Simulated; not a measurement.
**EuCu2Sn2: Cu vacancy**

Level of theory: PBEsol, collinear spin, scalar-relativistic; plane waves to 420 eV (PAW set soft_2), k-mesh 4×4×2 shifted by half a step.

The relaxed host crystal (no gap at this level of theory):

```
Cu Eu Sn
1.0
     5.50322   -2.11677   -0.03256
     5.50322    2.11677   -0.03256
    -1.52805    0.00000    4.47320
Cu Eu Sn
2 1 2
Direct
  0.25825 0.25825 0.85823
  0.74175 0.74175 0.14177
  0.00000 0.00000 0.00000
  0.64037 0.64037 0.56650
  0.35963 0.35963 0.43350
```

Supercell of 20 atoms, rows of the matrix [[-1,1,1],[1,-1,1],[1,1,1]] times the cell vectors; Cu vacancy at (0.258, 0.258, 0.858) in fractions of the cell above. Atoms are relaxed at the host's cell, from a start shaken by 0.05 Å near the defect. The cell loses 1 of its 8 Cu, so this is a heavily defective crystal.

Distances from the empty Cu site (Å), by shell of the perfect crystal:

```
shell      perfect crystal    relaxed, charge 0
 2 Cu                 2.54                 2.65
 4 Sn  2.61 (2.58 to 2.62)  2.47 (2.43 to 2.48)
```

| charge | moment of the cell (μB) | gap of the cell on the mesh (eV) |
| --- | --- | --- |
| 0 | 27.42 | 0.00 |

At charge 0 the unpaired electrons sit on atoms with moments (μB): 4 Eu of 6.69.

Formation energy of the neutral defect: 0.68 eV, taking atoms from and to the elements' standard states (no corrections for gases), so it belongs to those chemical potentials alone.

Relaxed cell at charge 0:

```
EuCu2Sn2 V_Cu charge 0
1.0
    -1.5281    4.2335    4.4732
    -1.5281   -4.2335    4.4732
     9.4784    0.0000    4.4081
Cu Eu Sn
7 4 8
Direct
  0.7995 0.7990 0.2634
  0.7971 0.2982 0.7578
  0.2979 0.7970 0.7583
  0.6964 0.6966 0.7438
  0.1999 0.1998 0.7405
  0.1992 0.7158 0.2399
  0.7157 0.1990 0.2411
  0.9986 0.9989 0.9986
  0.5000 0.4998 0.0066
  0.5015 0.9943 0.4986
  0.9945 0.5016 0.4983
  0.9617 0.9613 0.6402
  0.4631 0.4634 0.6340
  0.4605 0.9825 0.1465
  0.9821 0.4596 0.1467
  0.0496 0.0485 0.3571
  0.5253 0.5261 0.3480
  0.5333 0.0353 0.8619
  0.0349 0.5330 0.8621
```

Caveats: 4f shell without a U, which puts 4f levels too near the Fermi level; open f or d shells may hold a state above the lowest; small supercell, so energies and levels can be off by tenths of an eV; one random start near the defect, so other minima are possible.

Removing Cu draws the four neighbouring Sn inward, from a mean of 2.61 to 2.47 Å from the empty site, while the two nearest Cu retreat from 2.54 to 2.65 Å. This probably reflects Sn using the freed space to strengthen its remaining bonds, while the Cu atoms, having lost a Cu–Cu contact, shift towards their other neighbours. In a metal, the missing Cu valence charge is screened by itinerant electrons, so the vacancy need not create a localised hole or a distinct charge state.

The magnetism is essentially that of Eu: moments of 6.69 μB indicate nearly divalent ions with a half-filled 4f shell, and there is no sign of a sizeable vacancy-centred moment. The parallel alignment found here does not establish ferromagnetic order.

The formation energy of 0.68 eV is positive against elemental Cu, the Cu-rich limit, so Cu-poor conditions would lower it. Vacancies are therefore a plausible route to Cu deficiency, though the value alone fixes neither their equilibrium concentration nor any tendency to order.

Wall-clock times, where recorded: PBEsol single point (20 atoms), 55 s; PBEsol cell relaxation (5 atoms), 1.9 min; PBEsol relaxation (19 atoms), 8.4 min. They ran on 8 threads of Arm Neoverse V2. Launch command: `dft run input.yaml --threads 8 --pin off --max-ram 14336MiB --backend cpu --events-out ev --progress --plain --runs-dir out`. Each time covers all that its run computed. The machines were shared with other jobs. The program was a development build.
